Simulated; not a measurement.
## NaInSe2 at several levels of theory

One geometry, relaxed with PBE, and single points on it; plane waves with PAW potentials, scalar-relativistic unless the row names spin-orbit coupling. No spin polarisation. Meshes are on the primitive cell of 4 atoms. Gaps are the least over mesh and band path; pressure is positive in compression. Smearing is Gaussian, 0.02 eV.

```cif
data_structure
_symmetry_space_group_name_H-M 'R-3m:H'
_symmetry_Int_Tables_number 166
_cell_length_a 4.0377
_cell_length_b 4.0377
_cell_length_c 21.1795
_cell_angle_alpha 90.000
_cell_angle_beta 90.000
_cell_angle_gamma 120.000
_cell_volume 299.03
loop_
_atom_site_label
_atom_site_type_symbol
_atom_site_symmetry_multiplicity
_atom_site_Wyckoff_symbol
_atom_site_fract_x
_atom_site_fract_y
_atom_site_fract_z
_atom_site_occupancy
Na1 Na 3 b 0.66667 0.33333 0.83333 1
In1 In 3 a 0.00000 0.00000 0.00000 1
Se1 Se 6 c 0.33333 0.66667 0.92646 1
```

```csv
level,cutoff (eV),k mesh,gap (eV),pressure (GPa),rough cost with bands (core-min)
PBE,420,9×9×9,0.98,0.0,1.2
r2SCAN,500,9×9×9,1.49,-1.7,2.4
PBE with spin-orbit coupling,420,9×9×9,0.93,0.0,3
PBEsol,420,9×9×9,0.88,-2.3,1.2
```